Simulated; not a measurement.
BeSe:

```
Se Be
1.0
     0.00000    2.53500    2.53500
     2.53500    0.00000    2.53500
     2.53500    2.53500    0.00000
Se Be
1 1
Direct
  0.75000 0.75000 0.75000
  0.00000 0.00000 0.00000
```

- Program: an electronic-structure code
- Task: relaxation of cell and atoms
- Functional: RPBE
- Potentials or basis: built-in PAW
- Cutoff: 420 eV (not typed: the program's choice for these potentials)
- k mesh: 9 × 9 × 9
- Occupations: fermi-dirac, width 0.05 eV
- Spin: no spin polarisation

At the start: volume 16.29 Å³/atom.

**Question.** Where does the relaxation end?

**Answer.** It ends after 5 steps and the volume is 17.81 Å³/atom (+9.4 %); space group F-43m (No. 216, to 0.05 Å).

Step by step:
```
step  energy change (eV)  largest force (eV/Å)  volume (Å³)
   1              0.0000                0.0000        32.58
   2             -0.0625                0.0000        34.84
   3             -0.0664                0.0000        35.54
   4             -0.0665                0.0000        35.63
   5             -0.0668                0.0000        35.63
```

Final structure:
```
Se Be
1.0
     0.00000    2.61172    2.61172
     2.61172    0.00000    2.61172
     2.61172    2.61172    0.00000
Se Be
1 1
Cartesian
  3.9176 3.9176 3.9176
  0.0000 0.0000 0.0000
```

Caveat: the plane-wave basis is chosen anew once the cell has moved, so the energies of steps on either side of that aren't comparable; the PAW data sets come from PBE, with cores solved anew for the run's functional, which leaves a small shift of forces and pressure.

Timing: the RPBE cell relaxation behind this (2 atoms in its input) took 11 s of wall time on 2 threads of Intel Xeon at 2.5 GHz (Skylake/Cascade Lake), with a peak memory of 0.35 GiB. Command: `dft run input.yaml --threads 2 --pin off --max-ram 5632MiB --backend cpu --events-out ev --progress --plain --runs-dir out`. The host was shared, so the time is rough. The program was a development build.
